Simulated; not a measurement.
## Fe: the effect of functional

The system is Fe.

```
Fe
1.0
    -1.42350    1.42350    1.42350
     1.42350   -1.42350    1.42350
     1.42350    1.42350   -1.42350
Fe
1
Direct
  0.00000 0.00000 0.00000
```

The cell isn't the ideal one: volume scaled by 0.96.

Alike in all runs:

```yaml
Program: an electronic-structure code
Task: single point
Potentials_or_basis: all-electron LAPW, scalar-relativistic
Cutoff: 312 eV (chosen from the basis error)
Basis_error_allowed: 0.001 eV/atom
k_mesh: 13 × 13 × 13
Occupations: fermi-dirac, width 0.05 eV
Spin: collinear spin, ferromagnetic start
Starting_moments: "[3.0] μB"
```

Q: One run gave: pressure -13.0 GPa; moment 2.15 μB. Which functional did it use?
A. r2SCAN
B. PBEsol
C. LDA

A: B.

```csv
functional,pressure (GPa),moment (μB)
LDA,-21.0,2.12
PBEsol,-13.0,2.15
r2SCAN,4.3,2.65
```

Time and hardware: 3 timed runs behind this took 6.3 to 14 s of wall time each, on 2 threads of Arm Neoverse V1. The hosts were shared, so the times are rough. The program was a development build.
